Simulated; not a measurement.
CaFe2As2:

```
CELL_PARAMETERS angstrom
0.00000 2.74760 5.90119
2.74400 0.00000 5.90119
2.74400 2.74760 0.00000
ATOMIC_POSITIONS crystal
As 0.12376 0.12376 0.87624
As 0.87624 0.87624 0.12376
Fe 0.75000 0.75000 0.75000
Fe 0.25000 0.25000 0.25000
Ca 0.50000 0.50000 0.50000
```

The cell is a database's computed one.

Base run:

| Quantity | Value |
| --- | --- |
| Program | unnamed code |
| Functional | PBEsol |
| Potentials or basis | built-in PAW |
| Cutoff | 420 eV (not typed: the program's choice for these potentials) |
| k mesh | 6 × 6 × 6 |
| Occupations | fermi-dirac, width 0.05 eV |
| Spin | collinear spin, ferromagnetic start |
| Starting moments | [0.0, 0.0, 3.0, 3.0, 0.0] μB |
| Fixed moment | 6 μB |

Its results: pressure -2.9 GPa; site moments As +0.05; Fe +2.71; Ca +0.08 μB; largest force 0.144 eV/Å.

Question: After a change of settings the same cell gave: pressure -6.6 GPa; site moments As -0.04; Fe +2.22; Ca +0.03 μB; largest force 0.779 eV/Å. Which change was it?
A. fixed moment from 6 μB to 4.5 μB; moments at the start from [0.0, 0.0, 3.0, 3.0, 0.0] to [0.0, 0.0, 2.25, 2.25, 0.0]
B. fixed moment from 6 μB to 1.5 μB; moments at the start from [0.0, 0.0, 3.0, 3.0, 0.0] to [0.0, 0.0, 0.75, 0.75, 0.0]
C. fixed moment from 6 μB to 12 μB; moments at the start from [0.0, 0.0, 3.0, 3.0, 0.0] to [0.0, 0.0, 6.0, 6.0, 0.0]
D. fixed moment from 6 μB to 7.5 μB; moments at the start from [0.0, 0.0, 3.0, 3.0, 0.0] to [0.0, 0.0, 3.75, 3.75, 0.0]

Answer: A.

Caveats: the total moment is fixed, so each spin has its own Fermi level; only a ferromagnetic start was run, and an antiferromagnetic order may lie lower in energy; the PAW data sets come from PBE, with cores solved anew for the run's functional, which leaves a small shift of forces and pressure; the thresholds are loose for stress.

Cost: 7 timed runs behind this (PBEsol single point; inputs of 5 atoms) took 11 to 22 s of wall time each (median 15 s), on 2 threads of Intel Xeon Platinum 8375C (Ice Lake). Launch command: `dft run input.yaml --threads 2 --pin off --max-ram 5632MiB --backend cpu --events-out ev --progress --plain --runs-dir out`. The hosts were shared, and the program was a development build.
